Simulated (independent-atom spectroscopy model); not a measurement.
## Microprobe k-ratios of GaHO₂

Material: GaHO₂, density 5.195 g/cm³ (from a cell in the Crystallography Open Database). k-ratios are calculated against notional pure-element standards by Monte Carlo with 8000 tracks; absorption is included, secondary fluorescence is not, and H to Be give no line. Absorption of lines under 1 keV comes from tables that are poor there, so their k-ratios are uncertain by tens of per cent; lines near an edge of the matrix are ill-defined too.

Beam 20 keV at normal incidence, take-off angle 52.5°.

```
 line  mass share (%)  k-ratio  k / mass fraction  escaping fraction  mean depth (nm)
Ga Kα            67.9    0.600               0.88               0.99              380
 O Kα            31.1    0.158               0.51               0.26              600
```

Run: 0.82 s of CPU time on 1 thread of Intel(R) Xeon(R) Processor @ 2.60GHz (shared host), peak memory 0.87 GiB. The time includes the standards where they had not yet been cached.
